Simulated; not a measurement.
# YCu (Pm-3m): electric field gradients with BLYP+D4

Aim: the electric field gradients of YCu with BLYP+D4.

Everything below comes from runs of the program. Logs are shortened: lines on timing, memory, paths and dates and some standing lists are left out, and cuts for length are marked.

### Step 1. The structure

Symmetry: Pm-3m, No. 221, cubic system. The conventional cell has a = 3.458 Å, b = 3.458 Å, c = 3.458 Å, α = 90.00°, β = 90.00°, γ = 90.00°. Y (site symmetry m-3m) has 8 Cu at 2.99 Å as nearest neighbours. Cu (site symmetry m-3m) is surrounded by 8 Y at 2.99 Å.

The cell comes from a database or a generator and needn't be the stable form of this composition.

### Step 2. Electric field gradients, BLYP+D4

Input file input.yaml:

```yaml
crystal:
  lattice:
    - [3.45811539, 0.0, 0.0]
    - [0.0, 3.45811539, 0.0]
    - [0.0, 0.0, 3.45811539]
  atoms:
    - { symbol: "Y", position: [0.0, 0.0, 0.0] }
    - { symbol: Cu, position: [0.5, 0.5, 0.5] }
kpoints:
  mp_grid: { grid: [8, 8, 8] }
scf:
  occupations: { method: fermi_dirac, width: 0.05 }
hamiltonian:
  xc: blyp
  dispersion: d4
  pseudopotentials: { kind: all_electron, datasets: crystal }
output:
  forces: true
  stress: true
  eigenvalues: true
  efg: {}
  elf: true
  volumetric_format: npy
```

Potentials or basis: all-electron PAW datasets made for the crystal.

The run is started by

```bash
$ dft run input.yaml --threads 1 --pin off --max-ram 3072MiB --backend cpu --events-out ev --progress --plain --runs-dir out
```

Output:

```text
Warning: RAYON_NUM_THREADS=1 ignored (pool sized by the plan → 1); use --threads N
hamiltonian.pseudopotentials.datasets: crystal makes datasets for this crystal and solves the spheres of its atoms anew in each pass: cutoff 240.0 eV, the density's 960.0 eV; for an error of 0.50 meV an atom under PBE, 1.0 meV for the cell; an energy difference from a run of another recipe may be off by several times the error for the cell, under r2SCAN by more, where some 0.1 meV an atom stays at smaller errors; Cu in spheres of 1.376 Å, 11 of its electrons in bands; Y in spheres of 1.376 Å, 11 of its electrons in bands
band count auto-derived: 17 (N_el = 22.0; filled up to band 11; 15 by the electrons, moments and atoms)
Y: output.efg is read without spin–orbit coupling, which moves field gradients at and beside such atoms by some per cent and up to a factor of two; PAW files take it under magnetization.noncollinear and magnetization.spin_orbit
Engine: dft, x86_64-unknown-linux-gnu
Pseudopotentials: kind: all_electron
Pseudopotential: Y, paw, valence charge 11, recommended cutoff 240 eV (normal), crystal/all_electron/pbe/scalar/gaussian/Y, Koelling and Harmon's equation, gaussian nucleus
Pseudopotential: Cu, paw, valence charge 11, recommended cutoff 240 eV (normal), crystal/all_electron/pbe/scalar/gaussian/Cu, Koelling and Harmon's equation, gaussian nucleus
Functional definition: BLYP
  parameter beta = 0.0042
  parameter a = 0.04918
  parameter b = 0.132
  parameter c = 0.2533
  parameter d = 0.349
  exchange = b88_x(beta = beta)
  correlation = lyp_c(a = a, b = b, c = c, d = d)
Crystal: 2 atoms, lattice volume = 41.354 Å³
Basis set: ecut = 240 eV, 365 PW (Γ), exchange–correlation on 36×36×36 points (8 copies of the dense FFT grid, shifted against one another)
Bands: 17, of which v1, the nominal top of the filled ones, is band 11 counted from 1 (10 counted from 0)
Symmetry: 48 space group operations
Space group: Pm-3m (ITA 221), of the structure as read, at distance tolerance 3.5e-5 Å
k-points: 35 of 512
Non-local potential: Y, projectors of the file, l = 0: 2, l = 1: 2, l = 2: 2
Non-local potential: Cu, projectors of the file, l = 0: 1, l = 1: 1, l = 2: 2
PAW form: soft (Blöchl's): semilocal exchange-correlation on the pseudo side does not see the compensation charge
PAW one-centre angular grid: Y, 590 points (default); XC on its mesh's 1893 points in the sphere
PAW one-centre angular grid: Cu, 590 points (default); XC on its mesh's 1925 points in the sphere
Initial density: superposition of atomic densities (neutral atoms: chi_scale 0, normalization atom)
Initial wavefunctions: pseudopotential atomic-orbital guess
Functional: x = b88, c = lyp
iter 1 solved again at ethr=4.64e-2 eV; its pass at ethr=1.00e-1 eV (dr2=1.02e1 eV) is discarded
SCF iter   1: F=—  HF=-137178.722750 eV  |F-HF|=—  |Δ(HF+E_count)|=         —  Δρ=1.54e-1  dr2=1.04e1  ethr=4.64e-2  ⟨swp⟩=2.0  Hψ=3038  notcnv=0
preconditioner: auto → none  [metal: Δε(μ)=0.058 eV  Ē_g=11.802 eV  σ=0.050 eV  W_gap=0.28  n_scr=6 (ndim 8)  ℏωp=25.8 eV  f_vac=0.000  D(μ)=1.76/eV (n_scr^D=18)  sad-step TF]
SCF iter   2: F=—  HF=-137180.185926 eV  |F-HF|=—  |Δ(HF+E_count)|=    1.46e0  Δρ=8.28e-2  dr2=3.88e0  ethr=4.64e-2  ⟨swp⟩=3.0  Hψ=1445  notcnv=0
iter 3 solved again at ethr=1.73e-3 eV; its pass at ethr=1.77e-2 eV (dr2=3.82e-1 eV) is discarded
SCF iter   3: F=—  HF=-137177.299792 eV  |F-HF|=—  |Δ(HF+E_count)|=    2.89e0  Δρ=2.05e-2  dr2=3.71e-1  ethr=1.73e-3  ⟨swp⟩=2.0  Hψ=2555  notcnv=0
SCF iter   4: F=—  HF=-137177.171736 eV  |F-HF|=—  |Δ(HF+E_count)|=   1.28e-1  Δρ=2.66e-2  dr2=3.61e-1  ethr=1.69e-3  ⟨swp⟩=3.4  Hψ=1649  notcnv=0
SCF iter   5: F=—  HF=-137177.105968 eV  |F-HF|=—  |Δ(HF+E_count)|=   6.58e-2  Δρ=9.73e-3  dr2=4.94e-2  ethr=1.64e-3  ⟨swp⟩=2.0  Hψ=1190  notcnv=0
SCF iter   6: F=—  HF=-137177.096379 eV  |F-HF|=—  |Δ(HF+E_count)|=   9.59e-3  Δρ=8.91e-4  dr2=4.45e-4  ethr=2.25e-4  ⟨swp⟩=2.5  Hψ=1398  notcnv=0
SCF iter   7: F=—  HF=-137177.099097 eV  |F-HF|=—  |Δ(HF+E_count)|=   2.72e-3  Δρ=4.27e-4  dr2=3.71e-5  ethr=2.02e-6  ⟨swp⟩=3.1  Hψ=1527  notcnv=0
SCF iter   8: F=—  HF=-137177.099136 eV  |F-HF|=—  |Δ(HF+E_count)|=   3.91e-5  Δρ=2.58e-4  dr2=2.52e-5  ethr=1.69e-7  ⟨swp⟩=3.0  Hψ=1260  notcnv=0
SCF iter   9: F=—  HF=-137177.099129 eV  |F-HF|=—  |Δ(HF+E_count)|=   7.55e-6  Δρ=1.11e-4  dr2=6.42e-6  ethr=1.15e-7  ⟨swp⟩=3.0  Hψ=1222  notcnv=0
SCF iter  10: F=—  HF=-137177.099129 eV  |F-HF|=—  |Δ(HF+E_count)|=   1.02e-7  Δρ=7.43e-5  dr2=3.03e-6  ethr=2.92e-8  ⟨swp⟩=2.0  Hψ=1004  notcnv=0
SCF iter  11: F=—  HF=-137177.099128 eV  |F-HF|=—  |Δ(HF+E_count)|=   4.19e-7  Δρ=1.97e-5  dr2=2.07e-7  ethr=1.38e-8  ⟨swp⟩=2.9  Hψ=1049  notcnv=0
SCF iter  12: F=-137177.099128 eV  HF=-137177.099128 eV  |F-HF|=2.91e-11  |Δ(HF+E_count)|=   3.53e-8  Δρ=5.34e-7  dr2=8.72e-11  ethr=9.40e-10  ⟨swp⟩=3.0  Hψ=1171  notcnv=0
SCF 1 converged in 12 iterations: F = -137177.099130 eV  dr2 = 8.72e-11
  Residual-converged pass: ⟨swp⟩=3.8  Hψ=1198  notcnv=0  max |occ|·‖R‖ = 5.2e-6 eV (tolerance 5.3e-6 eV)  dr2=1.40e-10  dr2_onsite=1.62e-10  max |Δocc| = 1.9e-9
SCF converged after 12 iterations
Free energy (F): -137177.099130 eV
Harris-Foulkes:  -137177.099130 eV  (|F-HF|=2.91e-11)
Internal energy: -137177.086226 eV  (E = F + TS)
E sigma→0 (E₀):  -137177.092678 eV
Entropy (-TS):   -0.012904 eV (-6.452 meV/atom)
Past the cutoff: the bands carry plane waves up to 1.75 times it, of which those up to 1.5 times it add -0.000757 eV an atom, each by itself; the spheres take 0.000410 eV an atom off the energy for waves past 1.75 times it
By the cutoff:   a pressure is off by up to 0.008 GPa (1.2 times the spheres' own share and the shells' term, over an atom's volume, and 0.004 GPa: a bound that held against runs at twice the plane waves)
Past the cutoffs: a stress includes 0.0064 GPa for waves and charges beyond them, in addition to the slope of what the spheres take
In the spheres:  the bands' charges fall short by 4.2e-7 e at most (sound up to 1e-3)
Fermi energy:    14.164028 eV
--- Per-component energies (eV) ---
  E_band       = 46.186933
  E_kinetic    = 243.293687
  E_local      = -981.876321  (includes V_loc(G=0)·N_el)
  E_nonlocal   = -26.137377
  E_hartree    = 497.606079
  E_xc         = -113.916914
  E_vxc        = -146.037726  (∫ρ·V_xc dr)
  E_paw        = -138861.452517  (= ΣΔE_a)
  E_vpaw       = -3938.554982  (= ΣTr[D̂ρ^β])
  E_ewald      = -1833.612686
  E_disp       = -1.277878  (pairwise vdW)
  E_smearing   = -0.012904  (= −TS)
  E_closure    = 3900.287702  (closes the sum)
  Σ components = -137177.099130   (vs F -137177.099130, Δ=0.00e0)
  The terms above E_closure are by the made datasets' own strengths, without shells solved beside the bands.
--- Forces (eV/Å), atoms counted from 1 ---
  atom   1  Y      0.00000000     0.00000000     0.00000000
  atom   2  Cu     0.00000000    -0.00000000    -0.00000000
  max |Σ_I F_I| component: 6.31e-30 eV/Å
--- Stress (GPa, compression-positive) ---
       -0.645074       0.000000       0.000000
        0.000000      -0.645074       0.000000
        0.000000       0.000000      -0.645074
  P = ⅓ Tr σ = -0.6451 GPa (-6.451 kbar)
--- PAW observables at the nuclei: V_zz in 10²¹ V/m², potentials from the cell's mean, atoms counted from 1 ---
  atom   1  Y  V_zz =    +0.000000   η = 0.0000   by run symmetry: forbidden
            electrostatic potential = -5717.793559 V   contact ρ = 444093.189888 e/Å³
  atom   2  Cu V_zz =    +0.000000   η = 0.0000   by run symmetry: forbidden
            electrostatic potential = -3759.218093 V   contact ρ = 147690.498766 e/Å³
--- Band table (eV; the first three rows and the last of 35) ---
  k-point 0: bands = ["-28.8162", "-8.6183", "-8.6183", "-8.6183", "7.6011", "10.3970", "10.3970", "11.1019", "11.1019", "11.1019", "14.5468", "14.5468", "18.6326", "18.6326", "18.6326"]
  k-point 1: bands = ["-28.8111", "-8.6856", "-8.6127", "-8.6127", "7.8567", "10.4480", "10.4733", "11.0938", "11.0938", "11.1136", "14.5326", "14.5535", "17.7498", "17.7498", "18.6284"]
  k-point 2: bands = ["-28.7988", "-8.8445", "-8.5992", "-8.5992", "8.5748", "10.5764", "10.6505", "11.0758", "11.0758", "11.1420", "14.1557", "14.4946", "16.6812", "16.6812", "18.6181"]
  k-point 34: bands = ["-28.7154", "-8.9356", "-8.9356", "-8.9356", "10.8762", "10.8762", "10.8762", "11.3990", "11.3990", "12.3921", "12.3921", "12.3921", "15.4051", "20.0258", "20.0258"]
```

Wall time 6.8 s (1 thread of Intel Xeon at 2.70GHz, shared host); peak memory 0.43 GiB.

What came out:

| Quantity | Value |
| --- | --- |
| Free energy | -137177.0991 eV |
| Pressure | -0.6 GPa |
| Band gap on the k mesh | none (metal or under the smearing width) |

Caveat: pairwise dispersion overbinds metals, which lowers pressure and volume.
